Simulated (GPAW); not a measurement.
CsAu:

```
Au Cs
1.0
     4.25800    0.00000    0.00000
     0.00000    4.25800    0.00000
     0.00000    0.00000    4.25800
Au Cs
1 1
Direct
  0.00000 0.00000 0.00000
  0.50000 0.50000 0.50000
```

Base run:

| Quantity | Value |
| --- | --- |
| Program | GPAW 26.7.0 |
| Functional | PBEsol |
| Potentials or basis | PAW data sets generated in the run's folder for this functional |
| Cutoff | 600 eV |
| Basis | pw |
| k mesh | 6 × 6 × 6 |
| Occupations | fermi-dirac, width 0.05 eV |
| Spin | no spin polarisation |

Its results: band gap on the k mesh 0.83 eV, indirect (least direct gap 1.46 eV); pressure -0.7 GPa.

Q: After a change of settings the same cell gave: band gap on the k mesh 0.22 eV, indirect (least direct gap 0.89 eV); pressure -0.1 GPa. Which change was it?
A. hubbard terms from none to Au d U = 1 eV
B. hubbard terms from none to Au d U = 8 eV
C. functional from PBEsol to LDA; potentials or basis from PAW data sets generated in the run's folder for this functional to the program's PAW data sets (release 1.2.1) made for this functional

A: B.

Caveats: spin-orbit coupling is left out, which moves the levels of the heavy elements; the U is typed as a test and isn't derived for this compound (some runs).

Not every run made on this cell is shown here.

Wall times with 2 atoms in the input: PBEsol+U band structure (6 runs), 89 to 95 s each on one thread of Arm Neoverse V1; PBEsol band structure, 92 s on one thread of Arm Neoverse V1; LDA band structure, 2.4 min on one thread of Intel Xeon at 2.5 GHz (Skylake/Cascade Lake). The times give a sense of scale, and aren't a controlled comparison. The hosts were shared with other jobs.
